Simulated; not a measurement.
Density of states of Zr$_{2}$O (P312, a = 5.597 Å, b = 5.597 Å, c = 10.345 Å, α = 90.00°, β = 90.00°, γ = 120.00°), in states per eV and primitive cell, averaged over bins of 0.3 eV. Theory: DFT PBEsol, scalar-relativistic, plane waves, PAW.

Plane waves to 420 eV, a k mesh through Γ of 6×6×4 on the computed 18-atom cell and Gaussian smearing (0.10 eV); no spin polarisation.

The cell is relaxed at this level. The states (both spins) are summed by tetrahedra on a 9×9×6 mesh at the self-consistent density. Energies are bin centres; the table starts no lower than −8 eV and ends at 6 eV, or lower where the solved bands end.

It is a metal at this level.

```
E − E_F (eV) total Zr 4d O 2p Zr 5s O 2s
       -7.90  10.23   2.24   7.00   0.66  0.01
       -7.60  14.49   3.06   9.92   1.07  0.03
       -7.30  16.52   3.11  11.78   1.07  0.05
       -7.00  25.35   4.64  18.90   0.99  0.05
       -6.70  25.17   4.40  19.53   0.48  0.03
       -6.40  18.37   2.46  15.10   0.15  0.01
       -6.10   3.72   0.46   3.07   0.06  0.01
       -5.80   4.84   0.72   3.95   0.07  0.01
       -5.50   0.00   0.00   0.00   0.00  0.00
       -5.20   0.00   0.00   0.00   0.00  0.00
       -4.90   0.00   0.00   0.00   0.00  0.00
       -4.60   0.00   0.00   0.00   0.00  0.00
       -4.30   0.00   0.00   0.00   0.00  0.00
       -4.00   0.30   0.07   0.01   0.18  0.02
       -3.70   0.76   0.20   0.04   0.43  0.04
       -3.40   1.23   0.38   0.07   0.65  0.04
       -3.10   2.15   0.83   0.14   1.01  0.05
       -2.80   4.25   2.33   0.21   1.51  0.04
       -2.50   7.54   5.33   0.26   1.68  0.03
       -2.20   9.09   6.72   0.34   1.71  0.03
       -1.90  13.87  11.32   0.47   1.58  0.04
       -1.60  19.18  15.46   0.59   2.25  0.09
       -1.30  16.99  13.65   0.69   1.80  0.08
       -1.00  13.70  11.29   0.60   1.15  0.06
       -0.70  16.26  13.62   0.65   1.15  0.07
       -0.40  10.06   8.55   0.42   0.55  0.05
       -0.10   6.13   5.32   0.24   0.27  0.05
        0.20   9.02   7.74   0.38   0.41  0.11
        0.50   7.89   6.87   0.32   0.31  0.08
        0.80  10.96   9.55   0.47   0.39  0.09
        1.10  14.54  12.86   0.66   0.38  0.09
        1.40  12.37  10.94   0.58   0.33  0.10
        1.70  14.13  12.37   0.76   0.33  0.21
        2.00  14.93  12.83   0.87   0.42  0.35
        2.30  15.18  13.04   1.01   0.38  0.31
        2.60  16.13  13.62   1.02   0.51  0.47
        2.90  18.36  15.24   1.36   0.63  0.54
        3.20  21.52  17.77   1.47   0.87  0.73
        3.50  20.60  17.12   1.31   0.82  0.71
        3.80  21.26  17.82   1.21   0.88  0.69
        4.10  19.91  16.73   1.19   0.79  0.53
        4.40  17.80  15.13   1.05   0.75  0.28
```

The columns after the total are the main Löwdin projections on the occupied valence shells of the potentials; 2 others are left out. The rest of the total lies in those, in shells that are empty in the free atom, which aren't projected, and between the atoms.

Whether Zr2O exists in this form wasn't checked.

Cost: 1 run of about 7.7 core-minutes, on Oxide Virtual Turin-like Processor (Zen 5) (shared hosts).